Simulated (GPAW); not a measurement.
# GaP (P6_3mc) in GPAW: a series of runs, part 2 of 2

GPAW 26.7.0.

### Step 4. Dielectric tensor, LDA

The input, run.py:

```python
import numpy as np
from ase import Atoms
from ase.dft.bandgap import bandgap
from ase.io import write
from gpaw import GPAW, PW
from gpaw.response.df import DielectricFunction

atoms = Atoms(['Ga', 'Ga', 'P', 'P'],
              cell=[[3.8417188846, 0.0, 0.0],
                    [-1.9208594423, 3.3270261483, 0.0],
                    [0.0, 0.0, 6.33293273]],
              scaled_positions=[[0.3333333333, 0.6666666667, 0.00005449],
                                [0.6666666667, 0.3333333333, 0.50005449],
                                [0.3333333333, 0.6666666667, 0.37394551],
                                [0.6666666667, 0.3333333333, 0.87394551]],
              pbc=True)

calc = GPAW(mode=PW(450),
            xc='LDA',
            kpts={'size': (7, 7, 4), 'gamma': True},
            occupations={'name': 'fermi-dirac', 'width': 0.001},
            nbands=18,
            convergence={'density': 1e-06},
            maxiter=150,
            txt='gpaw.txt')
atoms.calc = calc
energy = atoms.get_potential_energy()
calc.write('gs.gpw')
write('result.traj', atoms)
print(f'Energy: {energy:.6f} eV')
print('Fermi level:', round(calc.get_fermi_level(), 4), 'eV')
print(f'Gap: {bandgap(calc)[0]:.4f} eV, direct: {bandgap(calc, direct=True)[0]:.4f} eV')

for size in [(11, 11, 6), (16, 16, 8)]:
    name = 'x'.join(str(n) for n in size)
    dense = calc.fixed_density(kpts={'size': size, 'gamma': True},
                               nbands=54, convergence={'bands': 48, 'eigenstates': 1e-7},
                               update_fermi_level=True, txt=f'dense-{name}.txt')
    dense.write(f'{name}.gpw', mode='all')
    df = DielectricFunction(f'{name}.gpw', frequencies=np.array([0.0]), hilbert=False, eta=0.001,
                            ecut=80, nbands=48, intraband=False, txt=f'df-{name}.txt')
    for xc in ['RPA', 'Bootstrap', 'ALDA_X']:
        for direction in ['x', 'y', 'z', [0, 1, 1], [1, 0, 1], [1, 1, 0]]:
            e0, e = df.get_macroscopic_dielectric_constant(xc=xc, direction=direction)
            print(f'{name} {xc} {direction}: {e0:.4f} without, {e:.4f} with local fields')
```

Potentials or basis: the program's PAW data sets (release 1.2.1) made for this functional, pw.

Launch:

```
$ OMP_NUM_THREADS=1 python run.py
```

gpaw.txt:

```text
__  _  _
 | _ |_)|_||  |
 |__||  | ||/\| - 26.7.0

Input parameters:
  mode=PW(ecut=450.00000000000006),
  convergence={'density': 1e-06},
  kpts=MonkhorstPack(size=(7, 7, 4), gamma=True),
  maxiter=150,
  nbands=18,
  occupations=Occupations(name='fermi-dirac', width=0.001),
  xc=XC(name='LDA')

Diagonalizing LCAO Hamiltonian
Converting LCAO to pw mode

            P

            Ga
        P

        Ga

Atoms  # Å, Bohr magnetons
|   | symbol |         x |        y |        z |    initial magnetic moments |
|---|--------|-----------|----------|----------|-----------------------------|
| 0 |     Ga | -0.000000 | 2.218017 | 0.000345 | ( 0.0000,  0.0000,  0.0000) |
| 1 |     Ga |  1.920859 | 1.109009 | 3.166811 | ( 0.0000,  0.0000,  0.0000) |
| 2 |      P | -0.000000 | 2.218017 | 2.368172 | ( 0.0000,  0.0000,  0.0000) |
| 3 |      P |  1.920859 | 1.109009 | 5.534638 | ( 0.0000,  0.0000,  0.0000) |

Unit cell  # Å
| periodic |         x |        y |        z |  lengths |     angles |
|----------|-----------|----------|----------|----------|------------|
|      yes |  3.841719 | 0.000000 | 0.000000 | 3.841719 |  90.000000 |
|      yes | -1.920859 | 3.327026 | 0.000000 | 3.841719 |  90.000000 |
|      yes |  0.000000 | 0.000000 | 6.332933 | 6.332933 | 120.000000 |

Number of symmetries: 6
Symmetry operations  # r_c * U_cc + t_c -> r_c
|   | kind |            matrix            |
|---|------|------------------------------|
| 0 |  σ   |  1, 1, 0,  0,-1, 0,  0, 0, 1 |
| 1 |  E   |  1, 0, 0,  0, 1, 0,  0, 0, 1 |
| 2 |  C3  |  0, 1, 0, -1,-1, 0,  0, 0, 1 |
| 3 |  σ   |  0,-1, 0, -1, 0, 0,  0, 0, 1 |
| 4 |  σ   | -1, 0, 0,  1, 1, 0,  0, 0, 1 |
| 5 |  C3  | -1,-1, 0,  1, 0, 0,  0, 0, 1 |

BZ-sampling:
  Number of BZ points: 196
  Number of IBZ points: 28

  Monkhorst-Pack size: [7, 7, 4]
  Monkhorst-Pack shift: [0.0, 0.0, 0.125]

K-points  # in reciprocal-cell coordinates
|     |                                coordinates |     weight |
|-----|--------------------------------------------|------------|
|   0 | (  0.00000000,   0.00000000,   0.00000000) | 0.00510204 |
|   1 | (  0.00000000,   0.00000000,   0.25000000) | 0.01020408 |
|   2 | (  0.00000000,   0.00000000,   0.50000000) | 0.00510204 |
|   3 | (  0.14285714,   0.00000000,  -0.25000000) | 0.03061224 |
|   4 | (  0.14285714,   0.00000000,   0.00000000) | 0.03061224 |
|   5 | (  0.14285714,   0.00000000,   0.25000000) | 0.03061224 |
|   6 | (  0.14285714,   0.00000000,   0.50000000) | 0.03061224 |
|   7 | (  0.28571429,  -0.14285714,   0.00000000) | 0.03061224 |
|   8 | (  0.28571429,  -0.14285714,   0.25000000) | 0.06122449 |
|   9 | (  0.28571429,  -0.14285714,   0.50000000) | 0.03061224 |
| ... |                                            |            |
|  27 | (  0.42857143,   0.42857143,   0.50000000) | 0.03061224 |

Plane wave coefficients: 1786
Cutoff: 450.00000000000006 eV

Spin-components: 1 (collinear spins)
Bands:           18
Projectors:      20
Spin-degeneracy: 2
Datatype:        complex128

Parallelization:
  kpt:    1
  domain: 1
  band:   1

Density:
  Valence electrons: 16.0
  Components: 1
  Grid points: [20 20 32]
  Charge: 0.0  # |e|

Potential:
  Grid points: [20 20 32]

species:
  Ga:
    name:    Gallium
    Z:       31.0
    valence: 3
    core:    28
    charge:  0.0  # [|e|]
    compensation charges:
      type: gauss
      rc: 0.37  # [Å]
      lmax: 2
    cutoffs:
      filter: 2.06  # [Å]
      core: 4.17  # [Å]
    projectors
    | kind |    occ | energy [eV] | rcut [Å] |
    |------|--------|-------------|----------|
    |   4s |  2.000 |      -9.167 |    1.164 |
    |   4p |  1.000 |      -2.734 |    1.164 |
    |    s |        |      18.045 |    1.164 |
    |    p |        |      24.478 |    1.164 |
    |    d |        |       0.000 |    1.164 |

    Using partial waves for Ga as LCAO basis

  P:
    name:    Phosphorus
    Z:       15.0
    valence: 5
    core:    10
    charge:  0.0  # [|e|]
    compensation charges:
      type: gauss
      rc: 0.30  # [Å]
      lmax: 2
    cutoffs:
      filter: 1.69  # [Å]
      core: 1.81  # [Å]
    projectors
    | kind |    occ | energy [eV] | rcut [Å] |
    |------|--------|-------------|----------|
    |   3s |  2.000 |     -14.015 |    0.953 |
    |   3p |  3.000 |      -5.596 |    0.953 |
    |    s |        |      13.197 |    0.953 |
    |    p |        |      21.615 |    0.953 |
    |    d |        |       0.000 |    0.953 |

    Using partial waves for P as LCAO basis

Reference energy: -124161.323821  # eV

eigensolver:
  PPCG
  Converge bands: occupied
  niter=2

density mixing:
  MSR1-Mixer
  Pratt-step length: 0.05
  Maximum mixing coefficient: 0.75
  Old densities: 10
  SVD Regularization: 0.005
  Good broyden scale: 1.0
  Trust region scale: 1.0
  Backstep threshold: 4.0
  History deletion threshold: 6.0
  Fourier metric: weight=20.0, sigma=0.015

occupation numbers:
  Fermi-Dirac:
    width: 0.0010  # eV

poisson solver:
  ecut: 3600.0000000000005  # eV

xc functional:
  name: None

convergence criteria:
- Maximum integral of absolute [dens]ity change: 1e-06 electrons / valence electron
- Maximum [total energy] change in last 3 cyles: 0.0005 eV / valence electron
- Maximum integral of absolute [eigenst]ate change: 4e-08 eV^2 / valence electron
maximum number of iterations: 150

SCF iterations
|iter     | |      energy | eigst |  dens |
|---------|-|-------------|-------|-------|
|iter:   1| |  -21.114397 | -0.27 |       |
|iter:   2| |  -21.045017 | -2.25 | -0.85 |
|iter:   3| |  -20.692064 | -1.87 | -0.88 |
|iter:   4| |  -20.685821 | -3.26 | -1.54 |
|iter:   5| |  -20.685753c| -4.42 | -2.12 |
|iter:   6| |  -20.685801c| -5.79 | -2.74 |
|iter:   7| |  -20.685801c| -7.12 | -3.83 |
|iter:   8| |  -20.685801c| -7.89c| -4.19 |
|iter:   9| |  -20.685801c| -8.28c| -4.55 |
|iter:  10| |  -20.685801c| -9.13c| -5.50 |
|iter:  11| |  -20.685801c| -9.80c| -6.05c|

Converged in 11 steps
Energy contributions relative to reference atoms: (reference = -124161.323821)

Energy contributions:
  Kinetic:          48.251300
  Coulomb:         -42.641861
  Zero:              0.026235
  External:          0.000000
  Xc:              -26.321474
  Entropy:          -0.000000
  Spinorbit:         0.000000
  ----------------------------
  Free energy:     -20.685801
  Extrapolated:    -20.685801

dipole moment: (-0.000027, -0.000047, -12.729626)  # |e|*Ang

Fermi level: 5.256
Eigenvalues  # (at kpt = [0.000, 0.000, 0.000])
| band index |      eig [eV] | occ [0-2] |
|------------|---------------|-----------|
|          0 |        -7.790 |     2.000 |
|          1 |        -5.857 |     2.000 |
|          2 |        -1.985 |     2.000 |
|          3 |         3.564 |     2.000 |
|          4 |         3.564 |     2.000 |
|          5 |         4.628 |     2.000 |
[... 8 lines left out ...]
|         14 |        10.294 |     0.000 |
|         15 |        12.694 |     0.000 |
|        ... |               |           |
|         17 |        12.948 |     0.000 |

Gap: 1.247 eV
Transition (v -> c):
  (s=0, k=0, n=7, [0.00, 0.00, 0.00]) -> (s=0, k=0, n=8, [0.00, 0.00, 0.00])
No difference between direct/indirect transitions
# Writing to gs.gpw (mode='')
```

df-11x11x6.txt:

```text
FrequencyGridDescriptor(from 0.000 to 0.000 eV, 1 points)
FrequencyGridDescriptor(from 0.000 to 0.000 eV, 1 points)

Calculating chi0 body with:
    Ground state adapter containing:
    Number of spins: 1
    Number of kpoints: 726
    Number of irreducible kpoints: 84
    Number of completely occupied states: 8
    Number of partially occupied states: 8

[... 370 lines left out ...]
      (3,3)   0.00000000  0.00000000  yes
      (4,-4)  0.00000000  0.00000000  yes
      (4,-3)  0.00000785  0.00000054  yes
      (4,-2)  0.00000000  0.00000000  yes
      (4,-1)  0.00000000  0.00000000  yes
      (4,0)   0.00000351  0.00000025  yes
      (4,1)   0.00000000  0.00000000  yes
      (4,2)   0.00000000  0.00000000  yes
      (4,3)   0.00000000  0.00000000  yes
      (4,4)   0.00000000  0.00000000  yes
      In total: 0.9999994631173594 of the surface norm square is covered on average
      In total: 0.9999994631173594 of the surface norm square could be covered on average

Finished calculating f(G)
```

Hardware: 1 thread of Arm Neoverse V2, shared host.

What came out:

| Item | Value |
| --- | --- |
| Free energy | -20.6858 eV |
| Band gap on the k mesh | 1.25 eV, direct |
| Electronic dielectric tensor (diagonal) | 9.60, 9.60, 9.97 |

Electronic dielectric tensor:
```
9.60 0.00 0.00
0.00 9.60 0.00
0.00 0.00 9.97
```

Caveat: the long-wavelength limit can be off by a per cent or two. A k mesh can miss the band edges.

### Step 5. For comparison

An earlier run on the cell as given: functional PBEsol; potentials or basis PAW data sets generated in the run's folder for this functional; cutoff 600 eV; basis pw; k mesh 8 × 8 × 4; occupations fermi-dirac, width 0.05 eV; no spin polarisation.

- Pressure: 1.5 GPa
- Largest force: 0.007 eV/Å
- Band gap on the k mesh: 1.32 eV, direct

### Step 6. Overview

| task | level | potentials or basis | k mesh | cutoff (eV) | smearing | response ecut | response k mesh | response bands | kernels | coarser k mesh | gap on the mesh (eV) |
| --- | --- | --- | --- | --- | --- | --- | --- | --- | --- | --- | --- |
| single point | TB-mBJ | GPAW PAW data sets for LDA (gpaw-data 1.2.1), pw | 8 × 8 × 4 | 600 | fermi-dirac 0.05 eV | - | - | - | - | - | 2.25 |
| dielectric tensor | PBEsol | PAW data sets generated in the run's folder for this functional, pw | 7 × 7 × 4 | 450 | fermi-dirac 0.001 eV | 80 eV | 16 × 16 × 8 | 48 | ["RPA", "LR0.2", "ALDA"] | 11 × 11 × 6 | 1.32 |
| dielectric tensor | LDA | the program's PAW data sets (release 1.2.1) made for this functional, pw | 7 × 7 × 4 | 450 | fermi-dirac 0.001 eV | 80 eV | 16 × 16 × 8 | 48 | ["RPA", "Bootstrap", "ALDA_X"] | 11 × 11 × 6 | 1.25 |
| single point | PBEsol | PAW data sets generated in the run's folder for this functional, pw | 8 × 8 × 4 | 600 | fermi-dirac 0.05 eV | - | - | - | - | - | 1.32 |

Alike in all rows: no spin polarisation; cell as given.

Caveats: the long-wavelength limit can be off by a per cent or two (some runs); a model potential gives levels but no total energy (some runs); the PAW data sets were made with another functional, which shifts forces and pressure a little (some runs).

Total energies depend on the potentials used, so only differences within one code and one set of settings carry meaning.
